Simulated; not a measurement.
The system is FeI2.

```
CELL_PARAMETERS angstrom
4.04000 0.00000 0.00000
-2.02000 3.49874 0.00000
0.00000 0.00000 6.75000
ATOMIC_POSITIONS crystal
I 0.66667 0.33333 0.75000
I 0.33333 0.66667 0.25000
Fe 0.00000 0.00000 0.00000
```

* Program: an electronic-structure code
* Task: relaxation of cell and atoms
* Functional: PBEsol
* Potentials or basis: built-in PAW
* Cutoff: 420 eV (not typed: the program's choice for these potentials)
* k mesh: 8 × 8 × 4
* Occupations: fermi-dirac, width 0.05 eV
* Spin: collinear spin, ferromagnetic start
* Starting moments: [0.0, 0.0, 3.0] μB
* Hubbard terms: Fe d U = 4 eV

At the start: volume 31.80 Å³/atom.

Q: How do energy, volume and symmetry change on relaxing?

A: It ends after 11 steps and the volume is 32.34 Å³/atom (+1.7 %); space group C2/m (No. 12, to 0.05 Å); moment 4.00 μB per cell.

Step by step:
```
step  energy change (eV)  largest force (eV/Å)  volume (Å³)
   1              0.0000                0.4858        95.41
   2             -0.0407                0.0257        96.79
   3             -0.0416                0.0044        96.65
   4             -0.0419                0.0061        96.75
   5             -0.0419                0.0002        97.20
   6             -0.0423                0.0003        97.20
   7             -0.0774                0.0096        97.20
   8             -0.0787                0.0184        96.96
   9             -0.0789                0.0007        97.02
  10             -0.0788                0.0007        97.02
  11             -0.0788                0.0007        97.02
```

Final structure:
```cif
data_structure
_symmetry_space_group_name_H-M 'P 1'
_symmetry_Int_Tables_number 1
_cell_length_a 4.0439
_cell_length_b 4.0439
_cell_length_c 6.9020
_cell_angle_alpha 90.059
_cell_angle_beta 89.941
_cell_angle_gamma 120.736
_cell_volume 97.02
loop_
_atom_site_label
_atom_site_type_symbol
_atom_site_fract_x
_atom_site_fract_y
_atom_site_fract_z
_atom_site_occupancy
I1 I 0.66709 0.33291 0.76647 1
I2 I 0.33291 0.66709 0.23353 1
Fe1 Fe 0.00000 0.00000 0.00000 1
```

Caveat: the magnetic or orbital state may not be the lowest; the plane-wave basis is chosen anew once the cell has moved, so the energies of steps on either side of that aren't comparable; this functional lacks dispersion, which binds the layers, so the pressure and a relaxed spacing across them are unreliable; the PAW data sets come from PBE, with cores solved anew for the run's functional, which leaves a small shift of forces and pressure.

Run time: the PBEsol+U cell relaxation behind this (3 atoms in its input) took 3.6 min of wall time on 2 threads of Intel Xeon 6975P-C (Granite Rapids), with a peak memory of 2.1 GiB. The command was `dft run input.yaml --threads 2 --pin off --max-ram 5632MiB --backend cpu --events-out ev --progress --plain --runs-dir out`. The host was shared, and the program was a development build.
